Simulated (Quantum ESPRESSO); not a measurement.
Crystal: LaP.

```xyz
2
Lattice="0.0000 3.0125 3.0125 3.0125 0.0000 3.0125 3.0125 3.0125 0.0000" Properties=species:S:1:pos:R:3 pbc="T T T"
La    0.0000    0.0000    0.0000
P     3.0125    3.0125    3.0125
```

```yaml
Program: Quantum ESPRESSO 7.5
Task: single point
Functional: PBE
Potentials_or_basis: SSSP 1.3 efficiency PBE
Cutoff: 748 eV
Density_cutoff: 5987 eV
k_mesh: 8 × 8 × 8
Occupations: fermi-dirac, width 0.05 eV
Spin: no spin polarisation
```

On this cell: pressure 1.1 GPa; largest force zero by symmetry; band gap on the k mesh none (metal or under the smearing width).

The same run follows on a disturbed copy (atoms moved at random, drawn with an rms of 0.05 Å):

```
La P
1.0
     0.00000    3.01250    3.01250
     3.01250    0.00000    3.01250
     3.01250    3.01250    0.00000
La P
1 1
Direct
  0.01133 0.99369 0.99740
  0.48701 0.49990 0.50433
```

What changes?

The energy (extrapolated to zero smearing) moves by +4.0 meV/atom; pressure 1.2 GPa; largest force 0.207 eV/Å; band gap on the k mesh 0.04 eV, indirect (least direct gap 0.23 eV).

Forces in eV/Å, atoms in the order of the input:
```
La   0.095 -0.128 -0.133
P   -0.095  0.128  0.133
```

Stress tensor (GPa, compression positive):
```
 1.16  0.06  0.06
 0.06  1.27 -0.07
 0.06 -0.07  1.29
```

Caveats: spin-orbit coupling is left out, which moves the levels of the heavy elements (some runs).

A k mesh can miss the band edges.

Timing: of two timed runs behind this (PBE single point; inputs of 2 atoms), the shorter took 69 s of wall time and the longer 4.4 min, on one thread of Arm Neoverse V2. Launch command: `OMP_NUM_THREADS=1 pw.x -in pw.in > pw.out`. The hosts were shared with other jobs.
